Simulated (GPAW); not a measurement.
Runs of GPAW 26.7.0 on CuO (Tenorite). The structure is monoclinic, space group C2/c (No. 15). The conventional cell has a = 4.684 Å, b = 3.423 Å, c = 5.129 Å, α = 90.00°, β = 99.54°, γ = 90.00°. Cu (site symmetry -1) is surrounded by 4 O at 1.95 to 1.96 Å. O (site symmetry 2) has 4 Cu at 1.95 to 1.96 Å as nearest neighbours. 

```tsv
task	level	potentials or basis	U	cell	k mesh	cutoff (eV)	smearing	convergence	supercell	supercell k mesh	displacement	relaxed first	grid spacing	mesh quality	gap on the mesh (eV)	pressure (GPa)	V0 of scaled cells (Å³/atom)	B0 (GPa)	largest force (eV/Å)
single point	PBEsol	PAW data sets generated in the run's folder for this functional, pw	-	as given	10 × 10 × 5	800	fermi-dirac 0.05 eV	-	-	-	-	-	-	not flagged	none	(c)	-	-	0.26
phonons	vdW-DF	GPAW PAW data sets (gpaw-data 1.2.1), lcao:dzp	-	atoms relaxed	6 × 6 × 3	-	fermi-dirac 0.05 eV	density=1e-06	1 × 1 × 1	6 × 6 × 3	0.02	ions	0.16 Å	coarse	none	-	-	-	-
single point	PBE	GPAW PAW data sets (gpaw-data 1.2.1), pw	-	as given	10 × 10 × 5	800	fermi-dirac 0.05 eV	-	-	-	-	-	-	not flagged	none	7.9	-	-	(b)
single point	LDA+U	the program's PAW data sets (release 1.2.1) made for this functional, pw	Cu d U = 6.2 eV	as given	8 × 8 × 4	650	fermi-dirac 0.01 eV	-	-	-	-	-	-	not flagged	none	-11.7	-	-	0.28
equation of state	PBE	GPAW PAW data sets (gpaw-data 1.2.1), pw	-	as given	10 × 10 × 5	800	fermi-dirac 0.05 eV	-	-	-	-	-	-	not flagged	-	-	(a)	161	-
band structure	LDA	the program's PAW data sets (release 1.2.1) made for this functional, pw	-	as given	6 × 6 × 4	800	fermi-dirac 0.05 eV	-	-	-	-	-	-	coarse	-	-8.1	-	-	0.43
equation of state	PBEsol	PAW data sets generated in the run's folder for this functional, pw	-	as given	10 × 10 × 5	800	fermi-dirac 0.05 eV	-	-	-	-	-	-	not flagged	-	-	10.17	184	-
wannier90	vdW-DF	GPAW PAW data sets (gpaw-data 1.2.1), pw	-	as given	10 × 10 × 5	800	fermi-dirac 0.05 eV	-	-	-	-	-	-	not flagged	none	-	-	-	0.03
```

Alike in all rows: no spin polarisation.

Problem. Estimate the missing entries.

Solution. (a) 10.63; (b) 0.17; (c) -0.1.

Caveats: some runs use coarse meshes; the run has no spin polarisation; semilocal functionals often make such compounds metallic where correlation or magnetic order opens a gap, which also shifts bond lengths (some runs); the PAW data sets were made with another functional, which shifts forces and pressure a little (some runs); the cell was scaled at fixed shape and fractional positions, which overstates the stiffness of a crystal with free parameters, most of all of layers and chains (some runs); the real-space grid adds noise to forces (some runs); the basis of atomic orbitals isn't converged, which shifts pressures, moduli and gaps (some runs); the cutoff is short for stress and forces, so pressures can be off by a GPa or more (some runs).

A k mesh can miss the band edges.

A gap of «none» marks a metal or a gap under the smearing width.

Not every run made on this cell is shown here.

Run times: 8 timed runs behind this needed 2.1 to 43 min of wall time each (median 5.3 min), on 1 to 4 threads or MPI ranks of various Arm Neoverse and Intel Xeon processors. For example: LDA+U single point (4 atoms), 2.1 min on one thread; LDA band structure (4 atoms), 2.5 min on one thread; PBE single point (4 atoms), 5 min on one thread; PBEsol single point (4 atoms), 5.5 min on one thread; PBE equation of state (4 atoms), 42 min on one thread; vdW-DF phonon run, 43 min on one thread. This isn't a like-for-like benchmark. The hosts were shared, so the times are rough.
